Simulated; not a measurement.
Level of theory: DFT PBE, scalar-relativistic, plane waves, PAW. All cells share a 420 eV cutoff and Γ-centred k meshes spaced about 0.3 Å⁻¹ or finer (0.25 for metals, 2π included). No spin polarisation. Cell and atoms relax within the symmetry of the start, first on a coarse mesh.

One candidate of a structure search for ZrSi2 was built on the sites of a database cell of TmCu2 (Imma), with a guessed size:

```
Zr Si
1.0
    -2.09257    3.25634    3.54003
     2.09257   -3.25634    3.54003
     2.09257    3.25634   -3.54003
Zr Si
2 4
Direct
  0.20280 0.45280 0.75000
  0.79720 0.54720 0.25000
  0.38897 0.83574 0.55323
  0.61103 0.16426 0.44677
  0.21749 0.16426 0.05323
  0.78251 0.83574 0.94677
```

Question: Where does the relaxation end?

Answer: It goes from Imma at 16.1 Å³/atom to Imma at 16.6 Å³/atom. Conventional cell: a = 4.011 Å, b = 6.077 Å, c = 8.168 Å. Around Zr lie 10 Si at 2.78–2.98 Å and 4 Zr at 3.33–3.37 Å; around Si lie 2 Si at 2.36–2.45 Å, 2 Si at 2.65 Å and 5 Zr at 2.78–2.98 Å.

```cif
data_structure
_symmetry_space_group_name_H-M 'P 1'
_symmetry_Int_Tables_number 1
_cell_length_a 5.4710
_cell_length_b 5.4710
_cell_length_c 5.4710
_cell_angle_alpha 136.998
_cell_angle_beta 112.529
_cell_angle_gamma 83.427
_cell_volume 99.53
loop_
_atom_site_label
_atom_site_type_symbol
_atom_site_fract_x
_atom_site_fract_y
_atom_site_fract_z
_atom_site_occupancy
Zr1 Zr 0.16603 0.41603 0.75000 1
Zr2 Zr 0.83397 0.58397 0.25000 1
Si1 Si 0.41194 0.85575 0.55619 1
Si2 Si 0.58806 0.14425 0.44381 1
Si3 Si 0.20045 0.14425 0.05619 1
Si4 Si 0.79955 0.85575 0.94381 1
```

Question: How far does this end lie above the lowest ZrSi2 cell of the search, and what is that cell?

Answer: It lies 196 meV/atom above the lowest cell, into which a cell as deposited in COD also relaxes. Space group Cmcm (No. 63), orthorhombic, a = 3.697 Å, b = 14.798 Å, c = 3.686 Å. Zr is surrounded by 10 Si at 2.72–2.98 Å; Si on its first site is surrounded by 2 Si at 2.42 Å, 4 Zr at 2.72 Å and 2 Zr at 2.98 Å; Si on its second site has 4 Si at 2.61 Å and 4 Zr at 2.82–2.83 Å. Counting Si atoms around Zr (those within 1.25 times the shortest such distance or 1.15 times the sum of covalent radii), the guess's end and the lowest cell both have Zr 10. The guess's end and the lowest cell both hold Si–Si chains. The lowest cell has 16.8 Å³/atom and no gap on its mesh; the guess's end has none either.

Trial moments fell under 0.15 μB along the way in Imma; another start might hold them. The guess's end is held by its symmetry and can be a saddle point. Forms with larger cells weren't tried and may lie lower. Some types were kept out of the candidates beforehand, so the set may lack a known form.

Wall times with 6 atoms in the input, where recorded: PBE single point, 21 s; PBE cell relaxation (5 runs), 36 s to 1.7 min each. They ran on one thread of Arm Neoverse V2. Launch command: `dft run input.yaml --threads 1 --pin off --max-ram 2560MiB --backend cpu --events-out ev --progress --plain --runs-dir out`. Each time covers all that its run computed. The hosts were shared, so the times are rough. The program was a development build.
